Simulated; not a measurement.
**Trial inputs on LiCuO2**

The reference input for the program (plane-wave DFT with PAW):

```yaml
crystal:
  lattice:
    - [2.8529081607, -1.3485729266, 0.0]
    - [2.8529081607, 1.3485729266, 0.0]
    - [-2.7086228441, 0.0, 4.8004951112]
  atoms:
    - { symbol: Li, position: [0.0, 0.0, 0.5] }
    - { symbol: Cu, position: [0.0, 0.0, 0.0], spin: 1.0 }
    - { symbol: O, position: [0.42472295, 0.42472295, 0.7478558] }
    - { symbol: O, position: [0.57527705, 0.57527705, 0.2521442] }
basis:
  ecutwfc: 420
kpoints:
  mp_grid: { grid: [6, 6, 4] }
hamiltonian:
  xc: pbe
scf:
  occupations: { method: gaussian, width: 0.1 }
  lower_state_search: "off"
output:
  forces: true
  stress: true
  eigenvalues: true
  populations: true
magnetization:
  spin_polarized: true
```

Command:

```bash
dft run input.yaml --threads 1 --pin off --max-ram 1331MiB --backend cpu --events-out ev --progress --plain --runs-dir out
```

The run converges in 17 SCF iterations on 47 irreducible k-points: pressure 6.33 GPa, largest force 0.311 eV/Å, gap on the sampled k-points 0.43 eV, cell moment 0.00 μB. It warns that the starting moments were lost.

These settings were drawn at random to show what each does; none of the numbers is a converged property of the crystal. Each trial's input is given as a difference from the reference's; energies are extrapolated to zero smearing where there is one, and pressure is positive in compression.

Trial 1:

```diff
 crystal:
   atoms:
-    - { symbol: Cu, position: [0.0, 0.0, 0.0], spin: 1.0 }
+    - { symbol: Cu, position: [0.0, 0.0, 0.0] }
 kpoints:
-  mp_grid: { grid: [6, 6, 4] }
+  mp_grid: { grid: [2, 5, 1] }
+  band_path: { path: [VBM, CBM], npoints: 5 }
 scf:
-  lower_state_search: "off"
+  max_iter: 40
 output:
-  populations: true
-magnetization:
-  spin_polarized: true
```

What happens?

The run converges in 8 SCF iterations on 6 irreducible k-points: energy 39.7 meV per atom above the reference, pressure 7.31 GPa, largest force 0.421 eV/Å, gap on the sampled k-points 0.74 eV. It warns that the mesh lowers the symmetry.

Timing: of two timed runs behind this (PBE single point; inputs of 4 atoms), the shorter took 16 s of wall time and the longer 29 s, on one thread (processor not recorded). The program was a development build.
